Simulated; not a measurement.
# ZrSe2 (P-3m1): further runs

Aim: see how the results for ZrSe2 move with the level of theory and the settings. Levels: PBE, LDA, r2SCAN, PBEsol. Tasks: band structure, elastic constants.

Everything below comes from runs of the program. Logs are shortened: lines on timing, memory, paths and dates and some standing lists are left out, and cuts for length are marked.

**Measured values to compare with.**

“Stress-Tuned Optical Transitions in Layered 1T-MX2 (M= Hf, Zr, Sn; X= S, Se) Crystals”, 2022, arxiv:2210.12074 quotes, for a bulk crystal of ZrSe2: band gap 1.2 eV (indirect).

The results are compared with them further down.

**1. Starting point**

The structure is trigonal, space group P-3m1 (No. 164). The conventional cell has a = 3.798 Å, b = 3.798 Å, c = 6.192 Å, α = 90.00°, β = 90.00°, γ = 120.00°. Around Zr (site symmetry -3m) lie 6 Se at 2.68 Å. Se (site symmetry 3m) is surrounded by 3 Zr at 2.68 Å.

**2. Band structure, PBE, spin-orbit coupling, no magnetisation**

input.yaml reads:

```yaml
crystal:
  lattice:
    - [3.798, 0.0, 0.0]
    - [-1.899, 3.2891644836, 0.0]
    - [0.0, 0.0, 6.192]
  atoms:
    - { symbol: Zr, position: [0.0, 0.0, 0.0] }
    - { symbol: Se, position: [0.6666666667, 0.3333333333, 0.75] }
    - { symbol: Se, position: [0.3333333333, 0.6666666667, 0.25] }
hamiltonian:
  xc: pbe
  pseudopotentials: { kind: paw_fr }
magnetization:
  noncollinear: true
  spin_orbit: true
kpoints:
  mp_grid: { grid: [6, 6, 4] }
  band_path:
    path:
      - [[0.0, 0.0, 0.0], [0.5, 0.0, 0.0], [0.3333333333, 0.3333333333, 0.0], [0.0, 0.0, 0.0], [0.0, 0.0, 0.5], [0.5, 0.0, 0.5], [0.3333333333, 0.3333333333, 0.5], [0.0, 0.0, 0.5]]
      - [[0.5, 0.0, 0.5], [0.5, 0.0, 0.0]]
      - [[0.3333333333, 0.3333333333, 0.0], [0.3333333333, 0.3333333333, 0.5]]
    npoints: 14
scf:
  occupations: { method: fermi_dirac, width: 0.05 }
  n_extra_bands: 7
output:
  forces: true
  stress: true
  eigenvalues: true
  fatbands: true
```

Potentials or basis: built-in PAW.

Command:

```bash
> dft run input.yaml --threads 2 --pin off --max-ram 5632MiB --backend cpu --events-out ev --progress --plain --runs-dir out
```

Output:

```text
Warning: RAYON_NUM_THREADS=2 ignored (pool sized by the plan → 2); use --threads N
scf.n_extra_bands = 7 over 44 filled bands (N_el = 44.0): the run solves 51 bands
Engine: dft, x86_64-unknown-linux-gnu
Pseudopotentials: kind: paw_fr
Pseudopotential: Zr, paw_fr, valence charge 12, recommended cutoff 420 eV (normal), Zr.paw#standard-fr
Pseudopotential: Se, paw_fr, valence charge 16, recommended cutoff 420 eV (normal), Se.paw#standard-fr
Functional definition: PBE
  parameter kappa = 0.804
  parameter beta = 0.06672455060314922
  exchange = pbe_x(kappa = kappa, mu = beta*pi^2/3)
  correlation = pbe_c(beta = beta)
non-collinear run that drives no moment, with spin-orbit: no starting moment large enough to seed its density (crystal.atoms[].spin), no starting occupations that ask for one, no magnetisation constraint and no magnetic field, so the semilocal B_xc is pinned to zero
Crystal: 3 atoms, lattice volume = 77.352 Å³
Basis set: ecut = 420 eV, 1521 PW (Γ), exchange–correlation on 54×54×90 points (8 copies of the dense FFT grid, shifted against one another)
Bands: 51, of which v1, the nominal top of the filled ones, is band 44 counted from 1 (43 counted from 0)
Symmetry: 12 space group operations + 12 with time reversal
Magnetic group: BNS 164.86 (UNI 1316), of the structure as read, at distance tolerance 4.3e-5 Å
k-points: 24 of 144
Projection manifold: j_resolved (fully-relativistic pseudo-atomic orbitals)
Non-local potential: Zr, projectors of the file, l = 0: 3, l = 1: 4, l = 2: 4, l = 3: 4
Non-local potential: Se, projectors of the file, l = 0: 2, l = 1: 4, l = 2: 6, l = 3: 2
PAW form: soft (Blöchl's): semilocal exchange-correlation on the pseudo side does not see the compensation charge
PAW one-centre angular grid: Zr, 590 points (default); XC on 64 Gauss nodes
PAW one-centre angular grid: Se, 590 points (default); XC on 96 Gauss nodes
Initial density: superposition of atomic densities (chi_scale 0.1, normalization cell, long waves kept (reshape's long-wave potential 0.07 eV rms))
Initial wavefunctions: pseudopotential atomic-orbital guess
Functional: x = pbe(κ = 0.804, μ = 0.2195149727645171), c = pbe(β = 0.06672455060314922)
SCF iter   1: F=—  HF=-15130.125167 eV  |F-HF|=—  |Δ(HF+E_count)|=         —  Δρ=8.24e-2  dr2=2.04e1  dr2_m=0.00e0 (ungated)  ethr=3.10e-3  |M|=0.00e0 ∫|m|=0.00e0 μB  |m|>n=0.0e0 m-floor=0.0e0 τ_xc=0.0e0  β_m=0.30  ⟨swp⟩=7.7  Hψ=5179  notcnv=0
preconditioner: auto → Kerker (q_TF=auto, 2.483 Å⁻¹)  [metal: Δε(μ)=0.066 eV  Ē_g=6.216 eV  σ=0.050 eV  W_gap=0.29  n_scr=22 (ndim 8)  ℏωp=16.9 eV  f_vac=0.026  D(μ)=1.83/eV (n_scr^D=10)]
spin=Noncollinear: Kerker preconditioning applied to the charge; magnetization (m_x, m_y, m_z) channels mix plain (no charge-response kernel on spin).
SCF iter   2: F=—  HF=-15128.252692 eV  |F-HF|=—  |Δ(HF+E_count)|=    1.87e0  Δρ=4.03e-2  dr2=5.61e0  dr2_m=0.00e0 (ungated)  ethr=3.10e-3  |M|=0.00e0 ∫|m|=0.00e0 μB  |m|>n=0.0e0 m-floor=0.0e0 τ_xc=0.0e0  β_m=0.41  ⟨swp⟩=3.0  Hψ=1943  notcnv=0  defer=2
SCF iter   3: F=—  HF=-15127.523654 eV  |F-HF|=—  |Δ(HF+E_count)|=   7.29e-1  Δρ=2.03e-2  dr2=1.41e0  dr2_m=0.00e0 (ungated)  ethr=3.10e-3  |M|=0.00e0 ∫|m|=0.00e0 μB  |m|>n=0.0e0 m-floor=0.0e0 τ_xc=0.0e0  β_m=0.59  ⟨swp⟩=2.5  Hψ=1686  notcnv=0  defer=2
SCF iter   4: F=—  HF=-15127.226997 eV  |F-HF|=—  |Δ(HF+E_count)|=   2.97e-1  Δρ=8.57e-3  dr2=1.22e-1  dr2_m=0.00e0 (ungated)  ethr=3.10e-3  |M|=0.00e0 ∫|m|=0.00e0 μB  |m|>n=0.0e0 m-floor=0.0e0 τ_xc=0.0e0  β_m=0.79  ⟨swp⟩=2.2  Hψ=1802  notcnv=0  defer=14
SCF iter   5: F=—  HF=-15127.205441 eV  |F-HF|=—  |Δ(HF+E_count)|=   2.16e-2  Δρ=2.86e-3  dr2=1.94e-2  dr2_m=0.00e0 (ungated)  ethr=2.78e-4  |M|=0.00e0 ∫|m|=0.00e0 μB  |m|>n=0.0e0 m-floor=0.0e0 τ_xc=0.0e0  β_m=0.90  ⟨swp⟩=2.0  Hψ=1759  notcnv=0  defer=17
SCF iter   6: F=—  HF=-15127.209555 eV  |F-HF|=—  |Δ(HF+E_count)|=   4.11e-3  Δρ=1.94e-3  dr2=7.46e-3  dr2_m=0.00e0 (ungated)  ethr=4.41e-5  |M|=0.00e0 ∫|m|=0.00e0 μB  |m|>n=0.0e0 m-floor=0.0e0 τ_xc=0.0e0  β_m=0.95  ⟨swp⟩=3.0  Hψ=2369  notcnv=0  defer=17
SCF iter   7: F=—  HF=-15127.209459 eV  |F-HF|=—  |Δ(HF+E_count)|=   9.66e-5  Δρ=6.55e-4  dr2=6.63e-4  dr2_m=0.00e0 (ungated)  ethr=1.70e-5  |M|=0.00e0 ∫|m|=0.00e0 μB  |m|>n=0.0e0 m-floor=0.0e0 τ_xc=0.0e0  β_m=0.97  ⟨swp⟩=2.0  Hψ=1487  notcnv=0  defer=17
SCF iter   8: F=—  HF=-15127.209593 eV  |F-HF|=—  |Δ(HF+E_count)|=   1.34e-4  Δρ=1.90e-4  dr2=5.35e-5  dr2_m=0.00e0 (ungated)  ethr=1.51e-6  |M|=0.00e0 ∫|m|=0.00e0 μB  |m|>n=0.0e0 m-floor=0.0e0 τ_xc=0.0e0  β_m=0.99  ⟨swp⟩=3.0  Hψ=2343  notcnv=0  defer=17
SCF iter   9: F=—  HF=-15127.209627 eV  |F-HF|=—  |Δ(HF+E_count)|=   3.42e-5  Δρ=4.46e-5  dr2=2.33e-6  dr2_m=0.00e0 (ungated)  ethr=1.22e-7  |M|=0.00e0 ∫|m|=0.00e0 μB  |m|>n=0.0e0 m-floor=0.0e0 τ_xc=0.0e0  β_m=0.99  ⟨swp⟩=2.0  Hψ=1588  notcnv=0  defer=17
SCF iter  10: F=—  HF=-15127.209631 eV  |F-HF|=—  |Δ(HF+E_count)|=   4.33e-6  Δρ=2.91e-5  dr2=1.60e-6  dr2_m=0.00e0 (ungated)  ethr=5.30e-9  |M|=0.00e0 ∫|m|=0.00e0 μB  |m|>n=0.0e0 m-floor=0.0e0 τ_xc=0.0e0  β_m=1.00  ⟨swp⟩=2.0  Hψ=1706  notcnv=0  defer=17
SCF iter  11: F=-15127.209631 eV  HF=-15127.209631 eV  |F-HF|=1.34e-8  |Δ(HF+E_count)|=   8.62e-8  Δρ=4.27e-6  dr2=1.89e-8  dr2_m=0.00e0 (ungated)  ethr=2.27e-10  |M|=0.00e0 ∫|m|=0.00e0 μB  |m|>n=0.0e0 m-floor=0.0e0 τ_xc=0.0e0  ⟨swp⟩=7.7  Hψ=5339  notcnv=0
SCF 1 converged in 11 iterations: F = -15127.209631 eV  dr2 = 1.89e-8
NSCF: frozen V_eff on 129 k-points
SCF converged after 11 iterations
Magnetization: |M| = 0.0000 μB,  M = (+0.0000, +0.0000, +0.0000) μB
Absolute magnetization: 0.0000 μB (∫|m|)
  site 0: m = (+0.0000, +0.0000, +0.0000) μB, |m| = 0.0000 μB  (R = 1.11 Å)
  site 1: m = (+0.0000, +0.0000, +0.0000) μB, |m| = 0.0000 μB  (R = 1.11 Å)
  site 2: m = (+0.0000, +0.0000, +0.0000) μB, |m| = 0.0000 μB  (R = 1.11 Å)
Free energy (F): -15127.209631 eV
Harris-Foulkes:  -15127.209631 eV  (|F-HF|=1.34e-8)
Internal energy: -15127.208393 eV  (E = F + TS)
E sigma→0 (E₀):  -15127.209012 eV
Entropy (-TS):   -0.001238 eV (-0.413 meV/atom)
Fermi energy:    8.941899 eV
--- Per-component energies (eV) ---
  E_band       = -897.548604
  E_kinetic    = 570.789731
  E_local      = -5900.534731  (includes V_loc(G=0)·N_el)
  E_nonlocal   = -1113.649001
  E_hartree    = 2787.715993
  E_xc         = -371.364044
  E_vxc        = -388.892894  (∫ρ·V_xc dr)
  E_paw        = -6776.863748  (= ΣΔE_a)
  E_vpaw       = 359.305732  (= ΣTr[D̂ρ^β])
  E_aug_tail   = -0.001166  (compensation charges beyond the density's cutoff)
  E_ewald      = -4323.301427
  E_smearing   = -0.001238  (= −TS)
  E_closure    = -0.000000  (closes the sum)
  Σ components = -15127.209631   (vs F -15127.209631, Δ=0.00e0)
--- Forces (eV/Å), atoms counted from 1 ---
  atom   1  Zr    -0.00000000     0.00000000     0.00000000
  atom   2  Se     0.00000000    -0.00000000    -0.27811327
  atom   3  Se     0.00000000     0.00000000     0.27811327
  max |Σ_I F_I| component: 2.31e-18 eV/Å
--- Stress (GPa, compression-positive) ---
        1.501794       0.000000       0.000000
        0.000000       1.501794      -0.000000
        0.000000      -0.000000       3.016860
  P = ⅓ Tr σ = 2.0068 GPa (20.068 kbar)
--- Band table (eV; the first three rows and the last of 24) ---
  k-point 0: bands = ["-40.7547", "-40.7547", "-38.6959", "-38.6959", "-38.6956", "-38.6956", "-38.6933", "-38.6933", "-38.6933", "-38.6933", "-37.8031", "-37.8031", "-37.8031", "-37.8031", "-37.8030", "-37.8030", "-37.8027", "-37.8027", "-37.7980", "-37.7980", "-37.7979", "-37.7979", "-19.9474", "-19.9474", "-18.2220", "-18.2220", "-18.1403", "-18.1403", "-4.4995", "-4.4995", "-3.2432", "-3.2432", "4.0252", "4.0252", "5.9108", "5.9108", "6.0434", "6.0434", "8.3466", "8.3466", "8.8119", "8.8119", "8.8432", "8.8432", "9.7488", "9.7488", "9.7588", "9.7588", "10.2946", "10.2946", "12.9803"]
  k-point 1: bands = ["-40.7547", "-40.7547", "-38.6958", "-38.6958", "-38.6956", "-38.6956", "-38.6933", "-38.6933", "-38.6933", "-38.6933", "-37.8031", "-37.8031", "-37.8030", "-37.8030", "-37.8029", "-37.8029", "-37.8028", "-37.8028", "-37.7980", "-37.7980", "-37.7979", "-37.7979", "-19.9474", "-19.9474", "-18.2221", "-18.2221", "-18.1403", "-18.1403", "-4.3920", "-4.3920", "-3.4072", "-3.4072", "4.4474", "4.4474", "5.9349", "5.9349", "6.0656", "6.0656", "7.6482", "7.6482", "8.4537", "8.4537", "8.7262", "8.7262", "9.7382", "9.7382", "9.7451", "9.7451", "10.5703", "10.5703", "13.1642"]
  k-point 2: bands = ["-40.7547", "-40.7547", "-38.6957", "-38.6957", "-38.6957", "-38.6957", "-38.6934", "-38.6934", "-38.6933", "-38.6933", "-37.8032", "-37.8032", "-37.8029", "-37.8029", "-37.8029", "-37.8029", "-37.8029", "-37.8029", "-37.7980", "-37.7980", "-37.7978", "-37.7978", "-19.9474", "-19.9474", "-18.2222", "-18.2222", "-18.1403", "-18.1403", "-4.2363", "-4.2363", "-3.6169", "-3.6169", "5.1253", "5.1253", "5.9637", "5.9637", "6.0887", "6.0887", "6.6329", "6.6329", "8.3452", "8.3452", "8.6435", "8.6435", "9.7250", "9.7250", "9.7308", "9.7308", "10.6711", "10.6711", "13.3598"]
  k-point 23: bands = ["-40.7438", "-40.7438", "-38.6957", "-38.6957", "-38.6952", "-38.6952", "-38.6930", "-38.6930", "-38.6920", "-38.6920", "-37.8032", "-37.8032", "-37.8028", "-37.8028", "-37.8028", "-37.8028", "-37.8011", "-37.8011", "-37.7975", "-37.7975", "-37.7974", "-37.7974", "-20.0034", "-20.0034", "-18.2774", "-18.2774", "-18.2319", "-18.2319", "-3.3186", "-3.3186", "-3.2975", "-3.2975", "4.9427", "4.9427", "5.0196", "5.0196", "5.3409", "5.3409", "6.3418", "6.3418", "6.6896", "6.6896", "6.7332", "6.7332", "10.4598", "10.4598", "10.8709", "10.8709", "10.9609", "10.9609", "13.5664"]
```

Wall time 1.9 min (2 threads of Intel Xeon at 2.50GHz (Skylake/Cascade Lake), shared host); peak memory 0.82 GiB.

Results:

| Quantity | Value |
| --- | --- |
| Free energy | -15127.2096 eV |
| Pressure | 2.0 GPa |
| Largest force | 0.278 eV/Å |
| Band gap on the k mesh | 0.24 eV, indirect (least direct gap 0.91 eV) |
| Band gap along the path | 0.24 eV, indirect (least direct gap 0.91 eV) |

Forces on the atoms (eV/Å):
```
Zr   0.000  0.000  0.000
Se   0.000  0.000 -0.278
Se   0.000  0.000  0.278
```

Levels at the corners of the path, in eV from the valence-band top:
```tsv
point	band 41	band 42	band 43	band 44	band 45	band 46	band 47	band 48
Γ	-0.03	-0.03	0.00	0.00	0.91	0.91	0.92	0.92
M	-2.29	-2.29	-1.48	-1.48	0.43	0.43	2.37	2.37
K	-2.44	-2.44	-1.87	-1.87	1.55	1.55	2.41	2.41
Γ	-0.03	-0.03	0.00	0.00	0.91	0.91	0.92	0.92
A	-0.50	-0.50	-0.20	-0.20	0.88	0.88	0.89	0.89
L	-1.31	-1.31	-1.00	-1.00	0.24	0.24	2.37	2.37
H	-2.15	-2.15	-2.11	-2.11	1.62	1.62	2.03	2.03
A	-0.50	-0.50	-0.20	-0.20	0.88	0.88	0.89	0.89
L	-1.31	-1.31	-1.00	-1.00	0.24	0.24	2.37	2.37
M	-2.29	-2.29	-1.48	-1.48	0.43	0.43	2.37	2.37
K	-2.44	-2.44	-1.87	-1.87	1.55	1.55	2.41	2.41
H	-2.15	-2.15	-2.11	-2.11	1.62	1.62	2.03	2.03
```

Caveat: this functional lacks dispersion, which binds the layers, so the pressure and a relaxed spacing across them are unreliable.

[end of part 1 of 2]
